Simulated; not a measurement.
# Ni (Im-3m): further runs

One crystal, Ni, is run at these levels: LDA+U, PBEsol+D3(BJ)+ATM+U, PBEsol+D4+U; tasks: equation of state, projected density of states, elastic constants.

Everything below comes from runs of the program. Logs are shortened: lines on timing, memory, paths and dates and some standing lists are left out, and cuts for length are marked.

## 1. The crystal as given

Symmetry: Im-3m, No. 229, cubic system. Conventional cell: a = 2.767 Å, b = 2.767 Å, c = 2.767 Å, α = 90.00°, β = 90.00°, γ = 90.00°. Around Ni (site symmetry m-3m) lie 8 Ni at 2.40 Å.

This isn't the form of Ni at room conditions, which is fcc.

## 2. Equation of state, LDA+U, collinear spin, ferromagnetic start

File run.py:

```python
import json

import ase.io
import numpy as np
from ase.calculators.calculator import CalculationFailed, Calculator
from ase.stress import full_3x3_to_voigt_6_stress
from ase.units import GPa
from ase.eos import EquationOfState

import dft as az

class DftCalculator(Calculator):
    implemented_properties = ["energy", "free_energy", "forces", "stress", "magmom"]

    def calculate(self, atoms, properties, system_changes):
        super().calculate(atoms, properties, system_changes)
        structure = atoms.copy()
        structure.set_constraint()
        structure.set_momenta(None)
        structure.set_masses(None)
        outcome = (
            az.Crystal.from_ase(structure)
            .calculation()
            .basis(xc_grid=2)
            .kpoints(13, 13, 13)
            .functional("lda")
            .pseudopotentials(kind="paw")
            .hubbard(projectors="all-electron-atomic")
            .hubbard("Ni", "d", u_eff=5.0)
            .spin("collinear")
            .scf(tolerance=2e-10)
            .occupations(method="methfessel_paxton", width=0.1)
            .forces()
            .stress()
            .run(threads=2)
        )
        if not outcome.report["converged"]:
            raise CalculationFailed("SCF not converged")
        report = outcome.report
        self.results = {
            "free_energy": report["lagrangian_ev"],
            "energy": report["lagrangian_ev"],
            "forces": np.array(report["forces_ev_ang"]),
            "stress": -GPa * full_3x3_to_voigt_6_stress(report["stress_gpa"]),
            "magmom": report["magnetization_mub"],
        }

np.set_printoptions(precision=5, suppress=True, linewidth=110)
atoms = ase.io.read("POSCAR", format="vasp")
atoms.set_initial_magnetic_moments([1.0])
atoms.calc = DftCalculator()
cell = atoms.cell.copy()
volumes, energies = [], []
for x in (0.94, 0.96, 0.98, 1.0, 1.02, 1.04, 1.06):
    atoms.set_cell(cell * x ** (1 / 3), scale_atoms=True)
    volumes.append(atoms.get_volume() / len(atoms))
    energies.append(atoms.get_potential_energy() / len(atoms))
    print(f"x {x:.2f}  V = {volumes[-1]:.4f} A^3/atom  E = {energies[-1]:.6f} eV/atom  P = {-atoms.get_stress()[:3].mean() / GPa:.3f} GPa")
v0, e0, b0 = EquationOfState(volumes, energies, eos="vinet").fit()
print(f"V0 = {v0:.4f} A^3/atom, E0 = {e0:.6f} eV/atom, B0 = {b0 / GPa:.2f} GPa")
```

File POSCAR:

```
Ni
1.0
   -1.3837154700      1.3837154700      1.3837154700
    1.3837154700     -1.3837154700      1.3837154700
    1.3837154700      1.3837154700     -1.3837154700
Ni
1
Direct
    0.0000000000      0.0000000000      0.0000000000
```

Potentials or basis: built-in PAW.

Launch:

```
python run.py
```

Output:

```text
DeckWarning: basis.ecutwfc = 420 eV, auto-derived from the records' recommended cutoffs: set by Ni (normal level)
DeckWarning: output.stress: scf.convergence.dr2_threshold = 2e-10 eV is looser than the 1e-10 eV advised for a printed stress (1e-10 eV for each atom of the cell: 1). What an SCF threshold leaves in a stress goes as its square root, and in the free energy as the threshold itself, and one threshold admits the most on a small cell: of the crystals measured, under no hybrid functional and no lock of the moments, on runs that ended w [...]
PlacementWarning: RAYON_NUM_THREADS=2 ignored (pool sized by the plan → 2); use plan(threads=…)
x 0.94  V = 9.9616 A^3/atom  E = -5771.263593 eV/atom  P = 0.295 GPa
x 0.96  V = 10.1735 A^3/atom  E = -5771.260694 eV/atom  P = -4.576 GPa
x 0.98  V = 10.3855 A^3/atom  E = -5771.251748 eV/atom  P = -8.835 GPa
x 1.00  V = 10.5974 A^3/atom  E = -5771.237544 eV/atom  P = -12.564 GPa
x 1.02  V = 10.8094 A^3/atom  E = -5771.218680 eV/atom  P = -15.902 GPa
x 1.04  V = 11.0213 A^3/atom  E = -5771.195620 eV/atom  P = -18.886 GPa
x 1.06  V = 11.2333 A^3/atom  E = -5771.168843 eV/atom  P = -21.536 GPa
V0 = 9.9704 A^3/atom, E0 = -5771.263610 eV/atom, B0 = 236.87 GPa
```

engine_input.yaml:

```text
crystal:
  lattice:
    - [-1.3554684528268244, 1.3554684528268244, 1.3554684528268244]
    - [1.3554684528268244, -1.3554684528268244, 1.3554684528268244]
    - [1.3554684528268244, 1.3554684528268244, -1.3554684528268244]
  atoms:
    - { symbol: Ni, position: [0.0, 0.0, 0.0], spin: 1.0 }
basis:
  xc_grid: 2
kpoints:
  mp_grid:
    grid: [13, 13, 13]
hamiltonian:
  xc: lda
  pseudopotentials:
    kind: paw
  hubbard:
    sites:
      - { species: Ni, l: d, u_eff: 5.0 }
    projectors: all-electron-atomic
magnetization:
  spin_polarized: true
scf:
  convergence:
    dr2_threshold: 2.0e-10
  occupations:
    method: methfessel_paxton
    width: 0.1
output:
  forces: true
  stress: true
```

Run time: 30 s. Hardware: 2 threads of Arm Neoverse V1, shared host; peak memory 0.43 GiB.

What came out:

* Equilibrium volume: 9.97 Å³/atom (rough: see the caveat)
* Bulk modulus: 238 GPa (rough)

Energy against volume, from the lowest point:
```
volume (Å³/atom)  energy (meV/atom)
           9.962               0.00
          10.174               2.90
          10.385              11.84
          10.597              26.05
          10.809              44.91
          11.021              67.97
          11.233              94.75
```

Caveat: the magnetic or orbital state may not be the lowest; the minimum lies near or beyond the end of the volumes run; the U is typed as a test and isn't derived for this compound; the thresholds are loose for stress. The state reached can hang on the start; a lower one may exist.

## 3. Projected density of states, PBEsol+D3(BJ)+ATM+U, collinear spin, ferromagnetic start

File run.py:

```python
import json

import ase.io
import numpy as np

import dft as az

atoms = ase.io.read("POSCAR", format="vasp")
atoms.set_initial_magnetic_moments([1.0])

calculation = (
    az.Crystal.from_ase(atoms)
    .calculation()
    .kpoints(13, 13, 13)
    .functional("pbesol", dispersion="d3bjatm")
    .pseudopotentials(kind="nc", accuracy="standard")
    .hubbard(projectors="ortho-atomic")
    .hubbard("Ni", "d", u_eff=2.0)
    .spin("collinear")
    .scf(extra_bands=6)
    .occupations(method="cold", width=0.01)
    .density()
    .potential()
    .output_files(volumetric_format="npy")
    .electron_localization_function()
    .density_of_states(energy_step=0.05, projected=True, nscf_kmesh=(20, 20, 20))
    .forces()
    .stress()
    .band_table(publish=True)
)
outcome = calculation.run(threads=2, events_out="events.jsonl")

report = outcome.report
for line in open("events.jsonl"):
    event = json.loads(line)
    if event["event"] == "scf_iter":
        d = event["data"]
        print(f"SCF {d['iter']:3d}  HF = {d['harris_foulkes_ev']:.6f} eV  dr2 = {d['dr2_ev']:.2e} eV")
    elif event["event"] in ("relax_step", "md_step"):
        d = event["data"]
        print(f"{event['event']} {d['step']:3d}  E = {d['lagrangian_ev']:.6f} eV")
np.set_printoptions(precision=5, suppress=True, linewidth=110)
print("converged:", report["converged"], "after", report["n_iterations"], "iterations")
print(f"free energy {report['free_energy_ev']:.6f} eV, Fermi level {report['fermi_energy_ev']:.4f} eV")
for key in ("band_edges_ev", "magnetization_mub", "site_moments_mub", "site_moments_nc_mub", "forces_ev_ang",
                "stress_gpa", "kpoints_frac", "eigenvalues_ev"):
    if report.get(key) is not None:
        print(key, np.array(report[key]), sep="\n")
```

POSCAR is that of step 2.

Potentials or basis: PseudoDojo standard.

Launch:

```
python run.py
```

Output:

```text
DeckWarning: basis.ecutwfc = 1333.357926 eV, auto-derived from the records' recommended cutoffs: set by Ni (normal level)
PlacementWarning: RAYON_NUM_THREADS=2 ignored (pool sized by the plan → 2); use plan(threads=…)
SCF   1  HF = -4561.216060 eV  dr2 = 1.14e-01 eV
SCF   2  HF = -4561.260991 eV  dr2 = 1.51e-02 eV
SCF   3  HF = -4561.291741 eV  dr2 = 7.94e-03 eV
SCF   4  HF = -4561.307627 eV  dr2 = 1.14e-03 eV
SCF   5  HF = -4561.320265 eV  dr2 = 8.50e-04 eV
SCF   6  HF = -4561.324384 eV  dr2 = 1.18e-03 eV
SCF   7  HF = -4561.326318 eV  dr2 = 1.68e-04 eV
SCF   8  HF = -4561.328995 eV  dr2 = 1.51e-03 eV
SCF   9  HF = -4561.329178 eV  dr2 = 1.34e-05 eV
SCF  10  HF = -4561.329273 eV  dr2 = 1.63e-06 eV
SCF  11  HF = -4561.329278 eV  dr2 = 8.80e-07 eV
SCF  12  HF = -4561.329279 eV  dr2 = 1.67e-08 eV
SCF  13  HF = -4561.329279 eV  dr2 = 2.19e-10 eV
SCF  14  HF = -4561.329279 eV  dr2 = 5.67e-11 eV
converged: True after 14 iterations
free energy -4561.329279 eV, Fermi level 18.5222 eV
magnetization_mub
0.6268507915829051
site_moments_mub
[0.66379]
forces_ev_ang
[[ 0.  0. -0.]]
stress_gpa
[[-6.9559 -0.     -0.    ]
 [ 0.     -6.9559  0.    ]
 [ 0.     -0.     -6.9559]]
kpoints_frac
[[ 0.       0.       0.     ]
 [ 0.       0.       0.07692]
 [ 0.       0.       0.15385]
 [ 0.       0.       0.23077]
 [ 0.       0.       0.30769]
 [ 0.       0.       0.38462]
 [ 0.       0.       0.46154]
[... 74 lines left out ...]
 [ 0.38462  0.46154 -0.46154]
 [ 0.38462 -0.46154 -0.46154]
 [ 0.46154  0.46154 -0.46154]]
eigenvalues_ev
[[-83.94632 -44.36253 -44.36253 ...  45.42724  50.37876  50.37876]
 [-83.94389 -44.37724 -44.36762 ...  45.09738  48.92799  49.22138]
 [-83.93718 -44.41785 -44.38169 ...  44.42906  46.17231  47.84931]
 ...
 [-83.16361 -43.7955  -43.7751  ...  35.5333   37.08593  41.46201]
 [-83.16171 -43.79022 -43.79022 ...  36.11692  36.11692  40.36165]
 [-83.15986 -43.78858 -43.78622 ...  34.98042  35.59499  39.61789]]
```

dos.tsv:

```text
# E-E_F[eV]	g_bin_mean(E)[states/eV]	N(E)	g_bin_mean_up(E)	g_bin_mean_dn(E)	N_up(E)	N_dn(E)
# format = dft-dos/2
# fermi_ev = 18.539186
# fermi_mp_grid = 20 20 20
# fermi_mp_shift = 0 0 0
# nscf_kmesh_grid = 20 20 20
# nscf_kmesh_shift = 0 0 0
# tetrahedron_fermi_ev = 18.554799
# g_bin_mean(E): the states in a bin one row spacing wide, centred on E, divided by that spacing. States that the method places at a single energy (under output.dos.method: tetrahedron, those of a tetrahedron whose four corners have one energy) are counted whole in the row whose bin holds that energy (on the edge of two bins, in the lower row). The sum of g_bin_mean over a run of rows, times the row spacing, is the number of states from half a spacing under the first of them to half a spacing over the last (a plain sum, not the trapezoid rule).
-102.985510	0.000000e0	0.000000e0	0.000000e0	0.000000e0	0.000000e0	0.000000e0
-102.935510	0.000000e0	0.000000e0	0.000000e0	0.000000e0	0.000000e0	0.000000e0
-102.885510	0.000000e0	0.000000e0	0.000000e0	0.000000e0	0.000000e0	0.000000e0
-102.835510	0.000000e0	0.000000e0	0.000000e0	0.000000e0	0.000000e0	0.000000e0
-102.785510	0.000000e0	0.000000e0	0.000000e0	0.000000e0	0.000000e0	0.000000e0
-102.735510	0.000000e0	0.000000e0	0.000000e0	0.000000e0	0.000000e0	0.000000e0
[... 2565 lines left out ...]
25.564490	4.195450e-1	2.667574e1	2.137203e-1	2.058247e-1	1.334477e1	1.333097e1
25.614490	4.337640e-1	2.669708e1	2.203563e-1	2.134077e-1	1.335562e1	1.3341
```

It took 13 s on 2 threads of Arm Neoverse V1, shared host; peak memory 0.61 GiB.

What came out:

* Free energy: -4561.3293 eV
* Pressure: -7.0 GPa
* Band gap on the k mesh: none (metal or under the smearing width)
* Net moment: 0.63 μB per cell
* Absolute moment: 0.71 μB per cell
* Site moments: Ni +0.66 μB
* Density of states at the Fermi level: 1.02 states/eV per cell

States per cell in windows of 1 eV (zero at the Fermi level; states under -8 eV left out):
```tsv
from (eV)	up	down	Ni 3d up	Ni 3d down	Ni 4s up	Ni 4s down
-8.0	0.04	0.04	0.00	0.00	0.04	0.04
-7.0	0.07	0.06	0.01	0.00	0.06	0.06
-6.0	0.19	0.10	0.08	0.02	0.11	0.08
-5.0	0.72	0.35	0.59	0.21	0.12	0.13
-4.0	1.18	0.58	1.13	0.50	0.02	0.07
-3.0	0.79	1.19	0.72	1.12	0.04	0.03
-2.0	1.70	0.67	1.68	0.62	0.01	0.02
-1.0	0.59	1.70	0.55	1.66	0.03	0.02
0.0	0.14	0.60	0.07	0.56	0.05	0.03
1.0	0.13	0.16	0.05	0.10	0.05	0.04
2.0	0.12	0.14	0.03	0.06	0.04	0.04
3.0	0.10	0.12	0.02	0.03	0.04	0.04
4.0	0.09	0.10	0.01	0.02	0.02	0.03
5.0	0.06	0.07	0.01	0.01	0.01	0.02
6.0	0.04	0.04	0.00	0.00	0.01	0.01
7.0	0.18	0.12	0.02	0.02	0.10	0.07
```

Eigenvalues of the final occupation matrices:
```tsv
site	spin	trace	eigenvalues
site 1	1	4.77	0.95 0.95 0.95 0.96 0.96
site 1	2	4.10	0.76 0.76 0.76 0.91 0.91
```

Caveat: the magnetic or orbital state may not be the lowest; pairwise dispersion overbinds metals, which lowers pressure and volume; the U is typed as a test and isn't derived for this compound.

## 4. Elastic constants, PBEsol+D4+U, collinear spin, ferromagnetic start (volume scaled by 0.96)

run.py: that of step 3 with these lines changed.

```diff
@@ -7,3 +7,3 @@
 
-atoms = ase.io.read("POSCAR", format="vasp")
+atoms = ase.io.read("Ni.xyz")
 atoms.set_initial_magnetic_moments([1.0])
@@ -13,18 +13,13 @@
     .calculation()
-    .kpoints(13, 13, 13)
-    .functional("pbesol", dispersion="d3bjatm")
+    .kpoints(10, 10, 10)
+    .functional("pbesol", dispersion="d4")
     .pseudopotentials(kind="nc", accuracy="standard")
-    .hubbard(projectors="ortho-atomic")
+    .hubbard(projectors="all-electron-ortho-atomic")
     .hubbard("Ni", "d", u_eff=2.0)
     .spin("collinear")
-    .scf(extra_bands=6)
-    .occupations(method="cold", width=0.01)
-    .density()
-    .potential()
-    .output_files(volumetric_format="npy")
-    .electron_localization_function()
-    .density_of_states(energy_step=0.05, projected=True, nscf_kmesh=(20, 20, 20))
+    .occupations(method="cold", width=0.05)
+    .initial_density(chi_scale=0.1)
+    .elastic(mode="clamped_ion", stencil="two_point")
     .forces()
     .stress()
-    .band_table(publish=True)
 )
```

File Ni.xyz:

```xyz
1
Lattice="-1.3650143198 1.3650143198 1.3650143198 1.3650143198 -1.3650143198 1.3650143198 1.3650143198 1.3650143198 -1.3650143198" Properties=species:S:1:pos:R:3 pbc="T T T"
Ni     0.0000000000      0.0000000000      0.0000000000
```

Launch:

```
python run.py
```

Wall time 27 s (2 threads of Arm Neoverse V1, shared host); peak memory 0.64 GiB.

The run converged. Its results:

```
Free energy                     : -4561.2248 eV
Pressure                        : 3.3 GPa
Band gap on the k mesh          : none (metal or under the smearing width)
Net moment                      : 0.62 μB per cell
Absolute moment                 : 0.70 μB per cell
Site moments                    : Ni +0.66 μB
Elastic constants C11, C12, C44 : 163, 289, 203 GPa
Voigt bulk modulus              : 247 GPa
```

Levels at points of the mesh, in eV from the Fermi level:
Spin up:
```tsv
k point	band 5	band 6	band 7	band 8	band 9	band 10	band 11	band 12	band 13	band 14
(0.00, 0.00, 0.00)	-9.09	-2.89	-2.89	-2.89	-1.21	-1.21	27.31	27.31	27.31	32.54
(0.00, 0.00, -0.50)	-5.35	-3.93	-1.32	-1.03	-0.35	0.45	7.28	19.94	21.31	24.88
(-0.50, -0.50, -0.50)	-4.98	-4.98	-0.60	-0.60	-0.60	10.47	10.47	10.47	16.68	16.68
```
Spin down:
| k point | band 7 | band 8 | band 9 | band 10 | band 11 | band 12 |
| --- | --- | --- | --- | --- | --- | --- |
| (0.00, 0.00, 0.00) | -1.70 | -1.70 | -0.59 | -0.59 | 27.22 | 27.22 |
| (0.00, 0.00, -0.50) | -0.50 | -0.39 | 0.41 | 0.95 | 7.73 | 19.87 |
| (-0.50, -0.50, -0.50) | 0.69 | 0.69 | 0.69 | 10.48 | 10.48 | 10.48 |

Elastic tensor in Voigt notation (GPa, in the Cartesian axes of the cell as first typed):
```
163 289 289   0   0   0
289 163 289   0   0   0
289 289 163   0   0   0
  0   0   0 203   0   0
  0   0   0   0 203   0
  0   0   0   0   0 203
```

Eigenvalues of the final occupation matrices:
| site | spin | trace | eigenvalues |
| --- | --- | --- | --- |
| site 1 | 1 | 4.77 | 0.95 0.95 0.96 0.96 0.96 |
| site 1 | 2 | 4.11 | 0.76 0.76 0.76 0.91 0.91 |

Caveat: the magnetic or orbital state may not be the lowest; the cell is more than 3 GPa from zero pressure, which shifts response properties; the elastic tensor has a negative eigenvalue, so either the cell is unstable as it stands or the mesh is too thin; pairwise dispersion overbinds metals, which lowers pressure and volume; the U is typed as a test and isn't derived for this compound.

## 5. Summary

| task | level | potentials or basis | U | cell | k mesh | cutoff (eV) | smearing | driver | hubbard projectors | eos | atoms under strain | other keys | gap on the mesh (eV) | pressure (GPa) | moment (μB) |
| --- | --- | --- | --- | --- | --- | --- | --- | --- | --- | --- | --- | --- | --- | --- | --- |
| equation of state | LDA+U | built-in PAW | Ni d U = 5 eV | as given | 13 × 13 × 13 | 420 | methfessel-paxton 0.1 eV | calculator | all-electron-atomic | vinet | - | - | - | - | - |
| projected density of states | PBEsol+D3(BJ)+ATM+U | PseudoDojo standard | Ni d U = 2 eV | as given | 13 × 13 × 13 | 1333 | cold 0.01 eV | chain | ortho-atomic | - | - | - | none | -7.0 | 0.63 |
| elastic constants | PBEsol+D4+U | PseudoDojo standard | Ni d U = 2 eV | volume scaled by 0.96 | 10 × 10 × 10 | 1333 | cold 0.05 eV | chain | all-electron-ortho-atomic | - | clamped | scf.initial_density.chi_scale = 0.1; scf.occupations.method = cold; … | none | 3.3 | 0.62 |

Alike in all rows: spin collinear, ferromagnetic start.

Caveats: the magnetic or orbital state may not be the lowest; the U is typed as a test and isn't derived for this compound; pairwise dispersion overbinds metals, which lowers pressure and volume (some runs); the minimum lies near or beyond the end of the volumes run (some runs); the thresholds are loose for stress (some runs); the cell is more than 3 GPa from zero pressure, which shifts response properties (some runs); the elastic tensor has a negative eigenvalue, so either the cell is unstable as it stands or the mesh is too thin (some runs).

Absolute energies hang on the potentials; compare differences alone.
